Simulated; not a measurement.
# TiNi: the effect of functional

TiNi:

```
CELL_PARAMETERS angstrom
2.67995 0.00000 0.00000
0.00000 2.67995 0.00000
0.00000 0.00000 3.50830
ATOMIC_POSITIONS crystal
Ni 0.00000 0.00000 0.00000
Ti 0.50000 0.50000 0.50000
```

The cell comes from a database or a generator and needn't be the stable form of this composition.

The cell isn't the ideal one: volume scaled by 0.94.

Alike in all runs:

- Program: an electronic-structure code
- Task: single point
- Potentials or basis: all-electron LAPW, scalar-relativistic
- Basis error allowed: 0.001 eV/atom
- k mesh: 10 × 10 × 8
- Occupations: fermi-dirac, width 0.05 eV
- Spin: collinear spin, ferromagnetic start
- Starting moments: [1.0, 1.0] μB

| functional | cutoff | pressure (GPa) | moment (μB) |
| --- | --- | --- | --- |
| LDA | 281 eV (chosen from the basis error) | -2.2 | 0.00 |
| PBEsol | 281 eV (chosen from the basis error) | 4.1 | 0.00 |
| r2SCAN | 282 eV (chosen from the basis error) | ? | ? |

**Question.** What does the run with functional r2SCAN give?

**Answer.** Pressure 8.1 GPa; moment 0.44 μB.

Caveats: the starting moments weren't kept (some runs).

Wall times with 2 atoms in the input: LDA single point, 24 s; PBEsol single point, 28 s; r2SCAN single point, 40 s. They ran on 2 threads of Arm Neoverse V2. This isn't a like-for-like benchmark. The hosts were shared, so the times are rough. The program was a development build.
